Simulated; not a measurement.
Crystal: PtS.

```xyz
4
Lattice="3.4945 0.0000 0.0000 0.0000 3.4945 0.0000 0.0000 0.0000 6.1163" Properties=species:S:1:pos:R:3 pbc="T T T"
Pt    0.0000    1.7472    0.0000
Pt    1.7472    0.0000    3.0581
S     0.0000    0.0000    1.5291
S     0.0000    0.0000    4.5872
```

The cell comes from a database or a generator and needn't be the stable form of this composition.

Base run:

```yaml
Program: an electronic-structure code
Functional: LDA
Potentials_or_basis: all-electron LAPW, scalar-relativistic
Cutoff: 281 eV
Density_cutoff: 1125 eV
Basis_error_allowed: 0.002 eV/atom
k_mesh: 8 × 8 × 5
Occupations: fermi-dirac, width 0.05 eV
Spin: no spin polarisation
```

Its results: band gap on the k mesh 0.41 eV, direct; pressure -5.9 GPa.

**Question.** The run is repeated on the same cell with these changes: functional from LDA to r2SCAN. What comes out?

**Answer.** Band gap on the k mesh 0.81 eV, direct; pressure 0.0 GPa.

r2SCAN gives the wider gap, since meta-GGAs in the generalised Kohn-Sham scheme recover part of the derivative discontinuity.

Caveats: spin-orbit coupling is left out, which moves the levels of the heavy elements.

Not every run made on this cell is shown here.

Wall times with 4 atoms in the input: r2SCAN band structure, 40 s; LDA band structure, 41 s. They ran on 2 threads of Intel Xeon Platinum 8259CL (Skylake/Cascade Lake). This isn't a like-for-like benchmark. The hosts were shared with other jobs. The program was a development build.
